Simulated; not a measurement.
Choice of functional: LuHg

```
CELL_PARAMETERS angstrom
3.60700 0.00000 0.00000
0.00000 3.60700 0.00000
0.00000 0.00000 3.60700
ATOMIC_POSITIONS crystal
Lu 0.50000 0.50000 0.50000
Hg 0.00000 0.00000 0.00000
```

Atom numbers follow the list: Lu1, Hg2.

The cell is COD entry 1523433, as deposited and not checked against the literature; nothing was relaxed.

Spin–orbit coupling is left out, though it moves levels of the heavy atoms by tenths of an eV or more.

One fixed cell is solved with several functionals by LAPW (all electrons), scalar-relativistically. A positive pressure means that the functional wants a larger cell.

Sampling and basis: a Γ-centred 10×10×10 k mesh, Fermi–Dirac smearing of 0.05 eV, basis error target 0.25 meV/atom, no spin polarisation.

| setting | P (GPa) | lowest level at Γ above −25 eV, from the valence-band top or, without a gap, the Fermi level (eV) |
| --- | --- | --- |
| PBE | 3.05 | -8.84 |
| LDA | -4.17 | -8.85 |
| PBEsol | -1.11 | -8.85 |
| r²SCAN | ? | ? |

What belongs in the row "r²SCAN", column "lowest level at Γ above −25 eV, from the valence-band top or, without a gap, the Fermi level (eV)"?

-9.33.

Give the missing entry: row "r²SCAN", column "P (GPa)".

0.79.

Run times: 4 timed runs behind this (inputs of 2 atoms) needed 53 to 69 s of wall time each, on one thread of Intel Xeon Platinum 8259CL (Skylake/Cascade Lake), where recorded. Launch command: `dft run input.yaml --threads 1 --pin off --max-ram 2048MiB --backend cpu --events-out ev --progress --plain --runs-dir out`. Some hosts were shared, so the times are rough. The program was a development build.
